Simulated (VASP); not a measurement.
# Settings for CuI: self-consistent run

CuI, Pmm2 (no. 25), 4 atoms in the cell. OptB88-vdW; PAW potentials I, Cu (PBE set). VASP 6.6.1. The cell is changed on purpose: last atom moved by 0.04 Å along z, cell strained by -1.0% along z.

Wanted: stress within 0.2 GPa.

What the run is for: stress.

POSCAR:
```
CuI
1.0
    4.0901961900      0.0000000000      0.0000000000
    0.0000000000      4.0901961900      0.0000000000
    0.0000000000      0.0000000000      6.4859434596
I Cu
2 2
Direct
    0.0000000000      0.5000000000      0.7430343600
    0.5000000000      0.0000000000      0.2569656400
    0.0000000000      0.0000000000      0.0000000000
    0.5000000000      0.5000000000      0.0061055100
```

The series start from Plane-wave cutoff (eV): 380; k-point mesh: 6 × 6 × 4; Precision mode (PREC): Accurate; Electronic threshold (eV): 1e-6; Bands in all (NBANDS): 30; Aspherical gradient terms in the spheres (LASPH): yes; Electronic algorithm: ALGO=Normal; Delay and inner steps: defaults; Use of symmetry (ISYM): defaults. Each series keeps the choices made before it, and each single choice may use up half of a tolerance.

## Plane-wave cutoff (eV)

| Plane-wave cutoff (eV) | Stress, largest deviation (GPa) | SCF iterations | Time (s) |
|---|---|---|---|
| 240 | 12.57 | 13 | 26 |
| 300 | 0.40 | 14 | 30 |
| 340 | 0.14 | 14 | 40 |
| 380 | 0.03 | 14 | 52 |
| 440 | 0.03 | 14 | 48 |
| 520 | 0.15 | 14 | 55 |
| 620 (reference) | 0.00 | 13 | 84 |

Chosen: 620; the next looser run is off by more than half of the tolerance, so convergence isn't shown beyond this value.

## k-point mesh

| k-point mesh | Stress, largest deviation (GPa) | SCF iterations | Time (s) |
|---|---|---|---|
| 2 × 2 × 1 | 2.25 | 15 | 28 |
| 3 × 3 × 2 | 0.79 | 14 | 56 |
| 4 × 4 × 3 | 0.20 | 14 | 67 |
| 5 × 5 × 3 | 0.10 | 13 | 60 |
| 6 × 6 × 4 | 0.14 | 13 | 84 |
| 7 × 7 × 5 | 0.12 | 13 | 83 |
| 9 × 9 × 6 | 0.00 | 14 | 137 |
| 11 × 11 × 7 (reference) | 0.00 | 14 | 194 |

Chosen: 9 × 9 × 6, the loosest value from which every tighter one stays within half of the tolerance.

## Precision mode (PREC)

| Precision mode (PREC) | Stress, largest deviation (GPa) | SCF iterations | Time (s) |
|---|---|---|---|
| SingleN | 0.21 | 14 | 66 |
| Normal | 0.00 | 14 | 75 |
| Accurate (reference) | 0.00 | 14 | 137 |

Chosen: Normal.

## Electronic threshold (eV)

| Electronic threshold (eV) | Stress, largest deviation (GPa) | SCF iterations | Time (s) |
|---|---|---|---|
| 0.001 | 1.96 | 10 | 53 |
| 0.0001 | 0.50 | 11 | 57 |
| 1e-5 | 0.12 | 12 | 62 |
| 1e-6 | 0.02 | 14 | 75 |
| 1e-7 | 0.00 | 16 | 87 |
| 1e-8 (reference) | 0.00 | 16 | 86 |

Chosen: 1e-6.

## Bands in all (NBANDS)

| Bands in all (NBANDS) | Stress, largest deviation (GPa) | SCF iterations |
|---|---|---|
| 19 | 0.03 | 14 |
| 20 | 0.03 | 16 |
| 22 | 0.06 | 15 |
| 24 | 0.00 | 14 |
| 30 | 0.00 | 14 |
| 42 (reference) | 0.00 | 14 |

Chosen: 19.

## Aspherical gradient terms in the spheres (LASPH)

| Aspherical gradient terms in the spheres (LASPH) | Stress, largest deviation (GPa) | SCF iterations |
|---|---|---|
| yes | 0.00 | 14 |
| no | 0.03 | 15 |

Chosen: yes.

## Electronic algorithm

| Electronic algorithm | Stress, largest deviation (GPa) | SCF iterations |
|---|---|---|
| ALGO=Normal | 0.00 | 14 |
| ALGO=Fast | 1.48 | 18 |
| ALGO=VeryFast | no result | 120 |
| ALGO=All ISEARCH=1 | 0.03 | 19 |
| ALGO=All ISEARCH=0 | 0.03 | 19 |
| ALGO=Damped TIME=0.4 | no result | 120 |
| ALGO=Damped TIME=0.1 | 0.03 | 48 |

Chosen: ALGO=Normal.

All of these runs have EDIFF = 1e-6, as chosen above, so part of the differences may be unfinished self-consistency or another electronic state.

## Delay and inner steps

| Delay and inner steps | Stress, largest deviation (GPa) | SCF iterations |
|---|---|---|
| defaults | 0.00 | 14 |
| NELMDL=-2 | 0.01 | 18 |
| NELMDL=-8 | 0.04 | 18 |
| NELMDL=-12 | 0.04 | 22 |
| NRMM=2 | 0.05 | 17 |
| NRMM=6 | 0.05 | 15 |
| WEIMIN=0.001 | 0.00 | 14 |

Chosen: defaults.

## Use of symmetry (ISYM)

| Use of symmetry (ISYM) | Stress, largest deviation (GPa) | SCF iterations |
|---|---|---|
| defaults | 0.00 | 14 |
| ISYM=1 | 0.00 | 14 |
| ISYM=0 | 0.04 | 14 |
| ISYM=-1 | 0.03 | 14 |

Chosen: defaults.

## All choices together

| Input | Stress, largest deviation (GPa) |
|---|---|
| the program's defaults (naive) | 0.21 |
| chosen settings | 0.03 |
| reference settings throughout | 0.00 |

The chosen settings stay within the tolerance of the reference run, but the reference itself isn't shown to be converged in: Plane-wave cutoff (eV).

Values of the reference run: Stress: 1.337, 0, 0, 0, 1.771, 0, 0, 0, 1.919 GPa.

## The input

INCAR:
```
GGA = BO
LUSE_VDW = T
AGGAC = 0.0
PARAM1 = 0.1833333333
PARAM2 = 0.22
ISMEAR = 0
SIGMA = 0.03
LWAVE = F
LCHARG = F
ISIF = 2
PREC = Normal
LASPH = T
LREAL = F
ALGO = Normal
EDIFF = 1E-6
NELM = 120
GGA_COMPAT = F
ENCUT = 620
EFERMI = MIDGAP
KPAR = 2
NBANDS = 19
```

KPOINTS:
```
Automatic mesh
0
Gamma
  9 9 6
  0 0 0
```

Commands:
```
cat potpaw_PBE.64/I/POTCAR potpaw_PBE.64/Cu/POTCAR > POTCAR
mpirun -np 2 vasp_std > vasp.out
```

Limits: this is another structure than the stable one of the compound.

The chosen input took VASP 6.6.1 52 s on 2 cores (AMD EPYC 9R45 (Zen 5)), a shared host.

## An input that fails: mixing far too strong

The electronic loop stops at its limit of 100 steps.

Changes against the starting input:
```
- NELM = 120
+ NELM = 100
+ IMIX = 1
+ AMIX = 1.5
+ BMIX = 0.0001
```
